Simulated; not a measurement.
# What is wrong with this input? (NbP₂)

Intended: NbP₂, PBE, plane waves and PAW. The input:

```yaml
crystal:
  lattice:
    - [2.3516635083, -0.8741289437, 0.0]
    - [2.3516635083, 0.8741289437, 0.0]
    - [-1.9485580222, 0.0, 3.5046830554]
  atoms:
    - { symbol: Nb, position: [0.84014981, 0.84014981, 0.79883344] }
    - { symbol: Nb, position: [0.15985019, 0.15985019, 0.20116656] }
    - { symbol: P, position: [0.59729157, 0.59729157, 0.90151873] }
    - { symbol: P, position: [0.40270843, 0.40270843, 0.09848127] }
    - { symbol: P, position: [0.13267672, 0.13267672, 0.52639047] }
    - { symbol: P, position: [0.86732328, 0.86732328, 0.47360953] }
basis:
  ecutwfc: 420
kpoints:
  mp_grid: { grid: [12, 12, 6] }
hamiltonian:
  xc: pbe
scf:
  occupations: { method: gaussian, width: 0.1 }
  max_iter: 90
output:
  forces: true
  stress: true
  eigenvalues: true
```

Command:

```bash
dft run input.yaml --threads 1 --pin off --max-ram 2560MiB --backend cpu --events-out ev --progress --plain --runs-dir out
```

Output, shortened (HF is the Harris–Foulkes energy, dr2 the density residual in eV):

```text
Pseudopotential: Nb, paw, valence charge 13, recommended cutoff 420 eV (normal)
Pseudopotential: P, paw, valence charge 5, recommended cutoff 420 eV (normal)
Crystal: 6 atoms, lattice volume = 14.409 Å³
Basis set: ecut = 420 eV, 271 PW (Γ), exchange–correlation on 36×36×54 points (8 copies of the dense FFT grid, shifted against one another)
Bands: 29, of which v1, the nominal top of the filled ones, is band 23 counted from 1 (22 counted from 0)
Symmetry: 4 space group operations
Space group: C2/m (ITA 12), of the structure as read, at distance tolerance 2.4e-5 Å
k-points: 242 of 864
Initial density: superposition of atomic densities, corrected by the library's trained network
SCF iter   1: HF=-12068.242170 eV  Δρ=4.53e0  dr2=1.08e3
SCF iter   2: HF=-11629.278012 eV  Δρ=1.14e0  dr2=1.09e2
SCF iter   3: HF=-11579.664505 eV  Δρ=2.39e-1  dr2=6.53e0
SCF iter   4: HF=-11578.589916 eV  Δρ=1.32e-1  dr2=4.50e0
   ...
SCF iter   8: HF=-11577.573948 eV  Δρ=6.99e-4  dr2=5.05e-5
SCF iter   9: HF=-11577.573958 eV  Δρ=6.34e-5  dr2=2.42e-7
SCF iter  10: F=-11577.573960 eV  HF=-11577.573960 eV  Δρ=1.49e-5  dr2=3.31e-8
SCF 1 converged in 10 iterations: F = -11577.573960 eV  dr2 = 3.31e-8
  Residual-converged pass: ⟨swp⟩=1.3  max |occ|·‖R‖ = 5.6e-6 eV (tolerance 6.7e-6 eV) dr2=3.31e-8  dr2_onsite=2.43e-9  max |Δocc| = 3.5e-7
SCF converged after 10 iterations
Free energy (F): -11577.573960 eV
E sigma→0 (E₀):  -11577.570550 eV
Entropy (-TS):   -0.006821 eV (-1.137 meV/atom)
Fermi energy:    89.567516 eV
--- Forces (eV/Å), atoms counted from 1 ---
  atom   1  Nb   -29.14718683     0.00000000   -43.89543236
  atom   2  Nb    29.14718683    -0.00000000    43.89543236
  atom   3  P     61.76645885    -0.00000000   -60.21457149
  atom   4  P    -61.76645885     0.00000000    60.21457149
  atom   5  P      8.51164880     0.00000000   -20.54659948
  atom   6  P     -8.51164880    -0.00000000    20.54659948
--- Stress (GPa, compression-positive) ---
    11003.431092      -0.000000     349.803988
       -0.000000    9446.477567       0.000000
      349.803989       0.000000   10534.765940
  P = ⅓ Tr σ = 10328.2249 GPa (103282.249 kbar)
```

Question: What is the cause?
A. Fixed occupations on a metal
B. Starting moments far too small
C. A Hubbard U on a species that isn't in the cell
D. Plain mixing at a large step in a long cell
E. Lattice vectors converted from bohr twice

Answer: E. Every length is 0.529 of its true value, so the cell is crushed to 15 % of its volume. The cure is the vectors in angstrom.

Mended input, as a difference (which also takes the iteration limit of the reference run):

```diff
 crystal:
   lattice:
-    - [2.3516635083, -0.8741289437, 0.0]
-    - [2.3516635083, 0.8741289437, 0.0]
-    - [-1.9485580222, 0.0, 3.5046830554]
+    - [4.4440017392, -1.6518649596, 0.0]
+    - [4.4440017392, 1.6518649596, 0.0]
+    - [-3.6822424675, 0.0, 6.6228937678]
 scf:
-  max_iter: 90
```

With the mended input the run converges and gives no gap, a pressure of -0.72 GPa. The faulty run's energy lay 92.34 eV per atom higher.

The mended run took 14 s on 1 thread of AMD EPYC 9R45 (Zen 5) (shared host), peak memory 0.74 GiB.